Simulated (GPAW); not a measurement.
## GaBi in GPAW: convergence with density grid spacing (A)

Input of the first run (density grid spacing (A) 0.24); the others differ in this setting and in those tied to it:

Contents of run.py:

```python
from ase.dft.bandgap import bandgap
from ase.io import read, write
from ase.units import GPa
from gpaw import GPAW, PW

atoms = read('POSCAR')

calc = GPAW(mode=PW(600),
            h=0.24,
            xc='PBE',
            kpts={'size': (7, 7, 7), 'gamma': True},
            occupations={'name': 'fermi-dirac', 'width': 0.05},
            nbands=18,
            convergence={'density': 1e-05, 'energy': 1e-05},
            maxiter=100,
            txt='gpaw.txt')
atoms.calc = calc
energy = atoms.get_potential_energy()
forces = atoms.get_forces()
stress = atoms.get_stress()
calc.write('gs.gpw')
write('result.traj', atoms)
print(f'Energy: {energy:.6f} eV')
print('Forces (eV/A):')
print(forces.round(4))
print('Stress (GPa):', (stress / GPa).round(3))
print('Fermi level:', round(calc.get_fermi_level(), 4), 'eV')
print(f'Gap: {bandgap(calc)[0]:.4f} eV, direct: {bandgap(calc, direct=True)[0]:.4f} eV')
```

POSCAR

```
GaBi
1.0
    0.0000000000      3.1826642500      3.1826642500
    3.1826642500      0.0000000000      3.1826642500
    3.1826642500      3.1826642500      0.0000000000
Bi Ga
1 1
Direct
    0.0000000000      0.0000000000      0.0000000000
    0.7500000000      0.7500000000      0.7500000000
```

Potentials or basis: GPAW PAW data sets (gpaw-data 1.2.1), pw.

Run with:

```console
$ OMP_NUM_THREADS=1 python run.py
```

The cell comes from a database or a generator and needn't be the stable form of this composition.

Hardware: 1 thread of Arm Neoverse V2, with other jobs on the host.

```
density grid spacing (A)  energy less the tightest run, at zero smearing (meV/atom)  SCF cycles  CPU time (s)  peak memory (GiB)
                    0.24                                                      -0.14          10           8.2               0.15
                     0.2                                                      -0.03          10            12               0.16
                    0.17                                                      -0.01          10            15               0.17
                    0.15                                                      -0.01          10            17               0.18
                    0.13                                                       0.00          10            30                0.2
                    0.11                                                       0.00          10            46               0.24
                    0.09                                                       0.00          10            87               0.36
```

Against the tightest run, the energy stays within 1 meV/atom from 0.24 on. The tightest run that finished is the yardstick and may itself not be fully converged.

Caveat, for the tightest run too: spin-orbit coupling is left out, which moves the levels of the heavy elements.
